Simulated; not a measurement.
# ZrSe2 (P-3m1): notebook

The runs below take ZrSe2 through single point, equation of state, with rPW86-PBE.

Everything below comes from runs of the program. Logs are shortened: lines on timing, memory, paths and dates and some standing lists are left out, and cuts for length are marked.

**1. The crystal as given**

Symmetry: P-3m1, No. 164, trigonal system. Conventional cell: a = 3.798 Å, b = 3.798 Å, c = 6.192 Å, α = 90.00°, β = 90.00°, γ = 120.00°. Zr (site symmetry -3m) is surrounded by 6 Se at 2.68 Å. Se (site symmetry 3m) is surrounded by 3 Zr at 2.68 Å.

**2. Single point, rPW86-PBE, 24.24 Å³/atom (volume scaled by 0.94)**

File input.yaml:

```yaml
crystal:
  lattice:
    - [3.7204680409, 0.0, 0.0]
    - [-1.8602340205, 3.2220198374, 0.0]
    - [0.0, 0.0, 6.0655971852]
  atoms:
    - { symbol: Zr, position: [0.0, 0.0, 0.0] }
    - { symbol: Se, position: [0.6666666667, 0.3333333333, 0.75] }
    - { symbol: Se, position: [0.3333333333, 0.6666666667, 0.25] }
hamiltonian:
  xc: { exchange: rpw86, correlation: pbe }
  pseudopotentials: { kind: paw }
kpoints:
  mp_grid: { grid: [8, 8, 5] }
scf:
  occupations: { method: fermi_dirac, width: 0.05 }
output:
  forces: true
  stress: true
  eigenvalues: true
```

Potentials or basis: built-in PAW.

On the command line:

```bash
dft run input.yaml --threads 2 --pin off --max-ram 5120MiB --backend cpu --events-out ev --progress --plain --runs-dir out
```

Standard output:

```text
Warning: RAYON_NUM_THREADS=2 ignored (pool sized by the plan → 2); use --threads N
Engine: dft, aarch64-unknown-linux-gnu
Pseudopotentials: kind: paw
Pseudopotential: Zr, paw, valence charge 12, recommended cutoff 420 eV (normal), Zr.paw
Pseudopotential: Se, paw, valence charge 16, recommended cutoff 420 eV (normal), Se.paw
Functional definition: unnamed
  exchange = rpw86_x
  correlation = pbe_c
Crystal: 3 atoms, lattice volume = 72.711 Å³
Basis set: ecut = 420 eV, 1389 PW (Γ), exchange–correlation on 50×50×90 points (8 copies of the dense FFT grid, shifted against one another)
Bands: 27, of which v1, the nominal top of the filled ones, is band 22 counted from 1 (21 counted from 0)
Symmetry: 12 space group operations
Space group: P-3m1 (ITA 164), of the structure as read, at distance tolerance 4.2e-5 Å
k-points: 40 of 320
Non-local potential: Zr, projectors of the file, l = 0: 3, l = 1: 2, l = 2: 2, l = 3: 2
Non-local potential: Se, projectors of the file, l = 0: 2, l = 1: 2, l = 2: 3, l = 3: 1
PAW form: soft (Blöchl's): semilocal exchange-correlation on the pseudo side does not see the compensation charge
PAW frozen core: Zr, regenerated for the run's functional, and the local potential with it (the file was generated under x = pbe(κ = 0.804, μ = 0.2195149727645171), c = pbe(β = 0.06672455060314922))
PAW frozen core: Se, regenerated for the run's functional, and the local potential with it (the file was generated under x = pbe(κ = 0.804, μ = 0.2195149727645171), c = pbe(β = 0.06672455060314922))
PAW one-centre angular grid: Zr, 590 points (default); XC on 64 Gauss nodes
PAW one-centre angular grid: Se, 590 points (default); XC on 64 Gauss nodes
Initial density: superposition of atomic densities (neutral atoms: chi_scale 0, normalization atom), corrected by the library's trained network
Initial wavefunctions: pseudopotential atomic-orbital guess
Functional: x = rpw86, c = pbe(β = 0.06672455060314922)
SCF iter   1: F=—  HF=-15232.049948 eV  |F-HF|=—  |Δ(HF+E_count)|=         —  Δρ=5.48e-3  dr2=4.47e-2  ethr=1.77e-3  ⟨swp⟩=5.8  Hψ=4675  notcnv=0
preconditioner: auto → Resta (q_TF=auto, 2.509 Å⁻¹)  ε∞=5.4  [insulator: Δε(μ)=0.451 eV  Ē_g=8.273 eV  σ=0.050 eV  W_gap=0.98  n_scr=22 (ndim 8)  ℏωp=17.4 eV  f_vac=0.055  D(μ)=0.02/eV (n_scr^D=0)  ε∞_Penn≈5.4]
SCF iter   2: F=—  HF=-15232.039380 eV  |F-HF|=—  |Δ(HF+E_count)|=   1.06e-2  Δρ=2.04e-3  dr2=3.67e-3  ethr=1.02e-4  ⟨swp⟩=2.0  Hψ=1524  notcnv=0  defer=6
SCF iter   3: F=—  HF=-15232.038383 eV  |F-HF|=—  |Δ(HF+E_count)|=   9.97e-4  Δρ=8.71e-4  dr2=7.69e-4  ethr=8.34e-6  ⟨swp⟩=2.0  Hψ=1951  notcnv=0  defer=6
SCF iter   4: F=—  HF=-15232.038290 eV  |F-HF|=—  |Δ(HF+E_count)|=   9.28e-5  Δρ=2.55e-4  dr2=5.47e-5  ethr=1.75e-6  ⟨swp⟩=2.0  Hψ=1394  notcnv=0  defer=6
SCF iter   5: F=—  HF=-15232.038240 eV  |F-HF|=—  |Δ(HF+E_count)|=   5.06e-5  Δρ=9.75e-5  dr2=1.05e-5  ethr=1.24e-7  ⟨swp⟩=2.0  Hψ=1914  notcnv=0  defer=6
SCF iter   6: F=—  HF=-15232.038244 eV  |F-HF|=—  |Δ(HF+E_count)|=   4.33e-6  Δρ=2.28e-5  dr2=4.34e-7  ethr=2.39e-8  ⟨swp⟩=3.0  Hψ=1911  notcnv=0  defer=6
SCF iter   7: F=-15232.038244 eV  HF=-15232.038244 eV  |F-HF|=1.03e-8  |Δ(HF+E_count)|=   4.94e-7  Δρ=3.43e-6  dr2=1.09e-8  ethr=2.27e-10  ⟨swp⟩=5.6  Hψ=4654  notcnv=0
SCF 1 converged in 7 iterations: F = -15232.038244 eV  dr2 = 1.09e-8
SCF converged after 7 iterations
Free energy (F): -15232.038244 eV
Harris-Foulkes:  -15232.038244 eV  (|F-HF|=1.03e-8)
Internal energy: -15232.037661 eV  (E = F + TS)
E sigma→0 (E₀):  -15232.037953 eV
Entropy (-TS):   -0.000583 eV (-0.194 meV/atom)
Fermi energy:    9.896245 eV
--- Per-component energies (eV) ---
  E_band       = -853.516146
  E_kinetic    = 576.800528
  E_local      = -5751.647828  (includes V_loc(G=0)·N_el)
  E_nonlocal   = -1122.303402
  E_hartree    = 2737.708615
  E_xc         = -377.174571
  E_vxc        = -392.120584  (∫ρ·V_xc dr)
  E_paw        = -6880.599426  (= ΣΔE_a)
  E_vpaw       = 360.335939  (= ΣTr[D̂ρ^β])
  E_aug_tail   = -0.001181  (compensation charges beyond the density's cutoff)
  E_ewald      = -4413.396013
  E_core_change = -1.424382  (= ΣΔE_core)
  E_smearing   = -0.000583  (= −TS)
  E_closure    = 0.000000  (closes the sum)
  Σ components = -15232.038244   (vs F -15232.038244, Δ=0.00e0)
--- Forces (eV/Å), atoms counted from 1 ---
  atom   1  Zr     0.00000000    -0.00000000     0.00000000
  atom   2  Se     0.00000000     0.00000000    -1.34597066
  atom   3  Se    -0.00000000    -0.00000000     1.34597066
  max |Σ_I F_I| component: 2.22e-16 eV/Å
--- Stress (GPa, compression-positive) ---
       11.615776      -0.000000       0.000000
       -0.000000      11.615776       0.000000
        0.000000       0.000000      11.524691
  P = ⅓ Tr σ = 11.5854 GPa (115.854 kbar)
--- Band table (eV; the first three rows and the last of 40) ---
  k-point 0: bands = ["-39.7093", "-37.0702", "-37.0702", "-37.0701", "-37.0701", "-37.0637", "-37.0634", "-37.0615", "-37.0615", "-37.0613", "-37.0613", "-17.7517", "-17.6191", "-17.6191", "-3.8401", "-2.4179", "4.7473", "6.7962", "6.7962", "9.6890", "9.6890", "9.7211", "10.7685", "10.7685", "11.3380", "14.2886", "14.2886"]
  k-point 1: bands = ["-39.7093", "-37.0703", "-37.0703", "-37.0700", "-37.0700", "-37.0637", "-37.0634", "-37.0616", "-37.0616", "-37.0612", "-37.0612", "-17.7519", "-17.6191", "-17.6191", "-3.7595", "-2.5475", "5.0575", "6.8132", "6.8132", "8.9266", "9.6230", "9.6230", "10.7577", "10.7577", "11.6355", "14.4417", "14.4417"]
  k-point 2: bands = ["-39.7093", "-37.0704", "-37.0704", "-37.0699", "-37.0699", "-37.0636", "-37.0635", "-37.0616", "-37.0616", "-37.0612", "-37.0612", "-17.7522", "-17.6191", "-17.6191", "-3.5819", "-2.8010", "5.7923", "6.8418", "6.8418", "7.7204", "9.5199", "9.5199", "10.7395", "10.7395", "11.8288", "14.7057", "14.7057"]
  k-point 39: bands = ["-39.6950", "-37.0703", "-37.0702", "-37.0700", "-37.0653", "-37.0631", "-37.0630", "-37.0612", "-37.0611", "-37.0610", "-37.0608", "-17.8125", "-17.7462", "-17.6849", "-2.6271", "-2.4367", "5.4710", "5.8271", "6.5645", "7.1572", "7.4880", "7.8928", "11.2667", "12.1213", "12.2357", "14.3041", "15.2372"]
```

It took 2.1 s on 2 threads of Arm Neoverse V2, shared host; peak memory 0.38 GiB.

Results:

```
Free energy            : -15232.0382 eV
Pressure               : 11.6 GPa
Largest force          : 1.346 eV/Å
Band gap on the k mesh : 0.36 eV, indirect (least direct gap 1.05 eV)
```

Caveat: odd divisions of the mesh miss points on the zone boundary, where band edges often lie, so the gap on the mesh can be too wide; the PAW data sets come from PBE, with cores solved anew for the run's functional, which leaves a small shift of forces and pressure; forces of over 1 eV/Å show positions far from the minimum, so gaps and moduli don't describe the material at rest.

**3. Single point, rPW86-PBE, 24.75 Å³/atom (volume scaled by 0.96)**

input.yaml, as its differences from that of step 2:

```diff
@@ -2,5 +2,5 @@
   lattice:
-    - [3.7204680409, 0.0, 0.0]
-    - [-1.8602340205, 3.2220198374, 0.0]
-    - [0.0, 0.0, 6.0655971852]
+    - [3.7466693833, 0.0, 0.0]
+    - [-1.8733346917, 3.2447108656, 0.0]
+    - [0.0, 0.0, 6.1083140657]
   atoms:
```

Potentials or basis: built-in PAW.

On the command line:

```bash
dft run input.yaml --threads 2 --pin off --max-ram 5120MiB --backend cpu --events-out ev --progress --plain --runs-dir out
```

It took 2.1 s on 2 threads of Arm Neoverse V2, shared host; peak memory 0.38 GiB.

Results (log left out):

```
Free energy            : -15232.1387 eV
Pressure               : 9.3 GPa
Largest force          : 1.076 eV/Å
Band gap on the k mesh : 0.39 eV, indirect (least direct gap 1.05 eV)
```

Caveat: odd divisions of the mesh miss points on the zone boundary, where band edges often lie, so the gap on the mesh can be too wide; the PAW data sets come from PBE, with cores solved anew for the run's functional, which leaves a small shift of forces and pressure; forces of over 1 eV/Å show positions far from the minimum, so gaps and moduli don't describe the material at rest.

**4. Single point, rPW86-PBE, 25.27 Å³/atom (volume scaled by 0.98)**

input.yaml, as its differences from that of step 3:

```diff
@@ -2,5 +2,5 @@
   lattice:
-    - [3.7466693833, 0.0, 0.0]
-    - [-1.8733346917, 3.2447108656, 0.0]
-    - [0.0, 0.0, 6.1083140657]
+    - [3.7725092991, 0.0, 0.0]
+    - [-1.8862546495, 3.267088889, 0.0]
+    - [0.0, 0.0, 6.1504417008]
   atoms:
```

On the command line:

```bash
dft run input.yaml --threads 2 --pin off --max-ram 5120MiB --backend cpu --events-out ev --progress --plain --runs-dir out
```

It took 2.1 s on 2 threads of Arm Neoverse V2, shared host; peak memory 0.38 GiB.

The run converged. Its results:

```yaml
Free_energy: -15232.2178 eV
Pressure: 7.2 GPa
Largest_force: 0.825 eV/Å
Band_gap_on_the_k_mesh: 0.41 eV, indirect (least direct gap 1.05 eV)
```

Caveat: odd divisions of the mesh miss points on the zone boundary, where band edges often lie, so the gap on the mesh can be too wide; the PAW data sets come from PBE, with cores solved anew for the run's functional, which leaves a small shift of forces and pressure.

**5. Single point, rPW86-PBE, 25.78 Å³/atom**

input.yaml, as its differences from that of step 4:

```diff
@@ -2,5 +2,5 @@
   lattice:
-    - [3.7725092991, 0.0, 0.0]
-    - [-1.8862546495, 3.267088889, 0.0]
-    - [0.0, 0.0, 6.1504417008]
+    - [3.798, 0.0, 0.0]
+    - [-1.899, 3.2891644836, 0.0]
+    - [0.0, 0.0, 6.192]
   atoms:
```

On the command line:

```bash
dft run input.yaml --threads 2 --pin off --max-ram 5120MiB --backend cpu --events-out ev --progress --plain --runs-dir out
```

It took 2.2 s on 2 threads of Arm Neoverse V2, shared host; peak memory 0.39 GiB.

Results (log left out):

| Item | Value |
| --- | --- |
| Free energy | -15232.2775 eV |
| Pressure | 5.2 GPa |
| Largest force | 0.592 eV/Å |
| Band gap on the k mesh | 0.43 eV, indirect (least direct gap 1.05 eV) |

Caveat: odd divisions of the mesh miss points on the zone boundary, where band edges often lie, so the gap on the mesh can be too wide; the PAW data sets come from PBE, with cores solved anew for the run's functional, which leaves a small shift of forces and pressure.

**6. Single point, rPW86-PBE, 26.30 Å³/atom (volume scaled by 1.02)**

input.yaml, as its differences from that of step 5:

```diff
@@ -2,5 +2,5 @@
   lattice:
-    - [3.798, 0.0, 0.0]
-    - [-1.899, 3.2891644836, 0.0]
-    - [0.0, 0.0, 6.192]
+    - [3.8231530509, 0.0, 0.0]
+    - [-1.9115765255, 3.3109476647, 0.0]
+    - [0.0, 0.0, 6.2330078176]
   atoms:
```

Potentials or basis: built-in PAW.

On the command line:

```bash
dft run input.yaml --threads 2 --pin off --max-ram 5120MiB --backend cpu --events-out ev --progress --plain --runs-dir out
```

Wall time 2.2 s (2 threads of Arm Neoverse V2, shared host); peak memory 0.39 GiB.

Results (log left out):

```yaml
Free_energy: -15232.3197 eV
Pressure: 3.5 GPa
Largest_force: 0.374 eV/Å
Band_gap_on_the_k_mesh: 0.45 eV, indirect (least direct gap 1.05 eV)
```

Caveat: odd divisions of the mesh miss points on the zone boundary, where band edges often lie, so the gap on the mesh can be too wide; the PAW data sets come from PBE, with cores solved anew for the run's functional, which leaves a small shift of forces and pressure.

**7. Single point, rPW86-PBE, 26.82 Å³/atom (volume scaled by 1.04)**

input.yaml, as its differences from that of step 6:

```diff
@@ -2,5 +2,5 @@
   lattice:
-    - [3.8231530509, 0.0, 0.0]
-    - [-1.9115765255, 3.3109476647, 0.0]
-    - [0.0, 0.0, 6.2330078176]
+    - [3.8479794157, 0.0, 0.0]
+    - [-1.9239897079, 3.3324479273, 0.0]
+    - [0.0, 0.0, 6.2734830285]
   atoms:
```

On the command line:

```bash
dft run input.yaml --threads 2 --pin off --max-ram 5120MiB --backend cpu --events-out ev --progress --plain --runs-dir out
```

Wall time 2.2 s (2 threads of Arm Neoverse V2, shared host); peak memory 0.39 GiB.

It converged, with:

```
Free energy            : -15232.3458 eV
Pressure               : 1.9 GPa
Largest force          : 0.171 eV/Å
Band gap on the k mesh : 0.47 eV, indirect (least direct gap 1.05 eV)
```

Caveat: odd divisions of the mesh miss points on the zone boundary, where band edges often lie, so the gap on the mesh can be too wide; the PAW data sets come from PBE, with cores solved anew for the run's functional, which leaves a small shift of forces and pressure.

**8. Single point, rPW86-PBE, 27.33 Å³/atom (volume scaled by 1.06)**

input.yaml, as its differences from that of step 7:

```diff
@@ -2,5 +2,5 @@
   lattice:
-    - [3.8479794157, 0.0, 0.0]
-    - [-1.9239897079, 3.3324479273, 0.0]
-    - [0.0, 0.0, 6.2734830285]
+    - [3.8724894996, 0.0, 0.0]
+    - [-1.9362447498, 3.3536742825, 0.0]
+    - [0.0, 0.0, 6.3134425964]
   atoms:
@@ -20 +20,5 @@
   eigenvalues: true
+  write_density: true
+  write_potential: true
+  elf: true
+  volumetric_format: npy
```

On the command line:

```bash
dft run input.yaml --threads 2 --pin off --max-ram 5120MiB --backend cpu --events-out ev --progress --plain --runs-dir out
```

It took 3.1 s on 2 threads of Arm Neoverse V2, shared host; peak memory 0.4 GiB.

The run converged. Its results:

* Free energy: -15232.3575 eV
* Pressure: 0.5 GPa
* Largest force: 0.018 eV/Å
* Band gap on the k mesh: 0.48 eV, indirect (least direct gap 1.05 eV)

Caveat: odd divisions of the mesh miss points on the zone boundary, where band edges often lie, so the gap on the mesh can be too wide; the PAW data sets come from PBE, with cores solved anew for the run's functional, which leaves a small shift of forces and pressure.

**9. Equation of state, rPW86-PBE**

Potentials or basis: built-in PAW.

No new run: the results of the series are fitted here.

What came out:

```yaml
Equilibrium_volume: "27.53 Å³/atom (rough: see the caveat)"
Bulk_modulus_at_fixed_shape_and_positions: 70 GPa (rough)
```

Energy against volume, from the lowest point:
```tsv
volume (Å³/atom)	energy (meV/atom)
24.237	106.43
24.753	72.93
25.268	46.57
25.784	26.66
26.300	12.62
26.815	3.89
27.331	0.00
```

Caveat: the potentials were made for another functional, which shifts forces and pressure; the minimum lies near or beyond the end of the volumes run; the cell was scaled at fixed shape and fractional positions, which overstates the stiffness of a crystal with free parameters, most of all of layers and chains.
